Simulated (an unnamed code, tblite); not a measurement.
## A script for RbZn$_{4}$As$_{3}$ (GFN1-xTB)

These are simulated results from tblite 0.8.0, not measurements. The cell began as a measured structure and was relaxed with r2SCAN in plane waves (unnamed code). All runs are without spin polarisation.

It is tetragonal, P4/mmm (No. 123); a = 4.149 Å, c = 10.431 Å in the conventional setting, 22.45 Å³ an atom. Rb is surrounded by 8 As at 3.67 Å; Zn is surrounded by 4 As at 2.49–2.64 Å; As is surrounded by 4 Zn at 2.49 Å and 4 Rb at 3.67 Å; As is surrounded by 8 Zn at 2.64 Å.

tblite solves periodic systems at the zone centre alone, so the script builds a cluster of 2×2×1 conventional cells (32 atoms), which folds in a coarse mesh of k points.

Input script:

```python
import json
from ase import Atoms
from ase.build import make_supercell
from ase.units import Bohr, GPa, Hartree
from tblite.interface import Calculator

atoms = Atoms(['Rb', 'Zn', 'Zn', 'Zn', 'Zn', 'As', 'As', 'As'],
              cell=[[4.14934021, 0.0, 0.0], [0.0, 4.14934021, 0.0], [0.0, 0.0, 10.4311494]],
              scaled_positions=[[0.0, 0.0, 0.5], [0.0, 0.5, 0.157160008], [0.5, 0.0, 0.157160008], [0.0, 0.5, 0.842839992], [0.5, 0.0, 0.842839992], [0.5, 0.5, 0.288657642], [0.5, 0.5, 0.711342358], [0.0, 0.0, 0.0]],
              pbc=True)
cluster = make_supercell(atoms, [[2, 0, 0], [0, 2, 0], [0, 0, 1]])
calc = Calculator('GFN1-xTB', cluster.numbers, cluster.positions / Bohr, lattice=cluster.cell[:] / Bohr, periodic=cluster.pbc)
calc.set('temperature', 0.02 / Hartree)
calc.set('max-iter', 150)
res = calc.singlepoint()
levels = res.get('orbital-energies') * Hartree
nv = round(res.get('orbital-occupations').sum() / 2)
cells = len(cluster) // len(atoms)
out = {'energy_per_cell': res.get('energy') * Hartree / cells, 'homo': levels[nv - 1], 'lumo': levels[nv],
       'stress': (-res.get('virial') * Hartree / cluster.get_volume() / GPa).tolist(), 'charges': res.get('charges')[:len(atoms)].tolist(), 'electrons': 2 * nv / cells}
json.dump(out, open('results.json', 'w'))
for key, value in out.items():
    print(key, value)
```

Command: `python run.py`.

Output:

```
------------------------------------------------------------
  cycle        total energy    energy error   density error
------------------------------------------------------------
      1     -41.91061865646  -4.1719387E+01   7.1255266E-01
      2    -0.4612427392434   4.1449376E+01   6.0900203E-01
      3      777.5257375664   7.7798698E+02   2.0745504E+00
      4     -21.87761083930  -7.9940335E+02   3.9079816E-01
      5     -21.56751532301   3.1009552E-01   4.3616167E-01
      6     -31.58776714552  -1.0020252E+01   3.2172211E-01
      7     -41.52113717696  -9.9333700E+00   1.1654780E-01
      8     -41.82244765930  -3.0131048E-01   1.0795934E-01
      9     -41.83314421922  -1.0696560E-02   1.0749863E-01
     10     -42.20264278509  -3.6949857E-01   7.8566003E-02
     11     -42.95148594084  -7.4884316E-01   2.3569055E-02
     12     -42.89446584048   5.7020100E-02   2.7742466E-02
     13     -42.97392651160  -7.9460671E-02   1.7031409E-02
     14     -42.99838499728  -2.4458486E-02   1.0544824E-02
     15     -43.00280357474  -4.4185775E-03   7.2372310E-03
     16     -43.00497967389  -2.1760991E-03   5.0920605E-03
     17     -43.00649612204  -1.5164482E-03   3.1633401E-03
     18     -43.00738149782  -8.8537578E-04   5.4683077E-04
     19     -43.00738263634  -1.1385212E-06   4.8651172E-04
     20     -43.00738353324  -8.9690023E-07   3.8185451E-04
     21     -43.00738604232  -2.5090779E-06   7.2677616E-05
     22     -43.00738618769  -1.4537156E-07   3.1025565E-05
     23     -43.00738622201  -3.4326312E-08   2.1882879E-05
     24     -43.00738625799  -3.5977116E-08   4.4297130E-06
------------------------------------------------------------

energy_per_cell -292.57264734131144
homo 16.50137581973379
lumo 16.5013758209039
stress [[9.019243904401318, 0.0003129095424488745, -1.6849608811189224e-07], [0.00031290954244905735, 9.019243869941656, -1.6875856076340067e-07], [-1.684960880599398e-07, -1.6875856080226064e-07, 5.004192146076403]]
charges [0.5294027488551984, 0.04389445092712785, 0.04389446785222417, 0.04389351215434034, 0.043893516662209975, -0.27324508519429613, -0.2732455732545721, -0.15593587248153293]
electrons 24.0
```

The cycle table is in hartree for the whole cluster, and the lines after it are in eV (the energy for one cell). The printed stress is in GPa and positive in compression, and the pressure is its mean diagonal.

GFN1-xTB gives no gap at the points read. On the same cell, plane-wave PBE (unnamed code, 6×6×4 k points and the special points) gives no gap (an overlap of 0.02 eV at the points read) and r2SCAN a gap of 0.29 eV; on shared hosts these took about 28 and 54 core-seconds on the 8-atom cell. Semilocal gaps usually lie below measured ones.

The same script was run on cells scaled at fixed shape and fractional coordinates:

```
volume (Å³/atom)  energy (meV/atom)  pressure (GPa, positive in compression)  gap (eV)
           19.76              192.3                                    16.05      0.00
           21.10               78.8                                    11.22      0.00
           22.45                0.0                                     7.68      0.00
           23.80              -55.2                                     5.71      0.00
           25.14              -99.9                                     4.75      0.10
```

The minimum lies beyond the largest of these volumes.

xTB was fitted mostly to molecules, and a small cluster samples few k points, so gaps, pressures and kinks along a curve can be far from a solid's.

The runs are scalar-relativistic, without spin-orbit coupling.
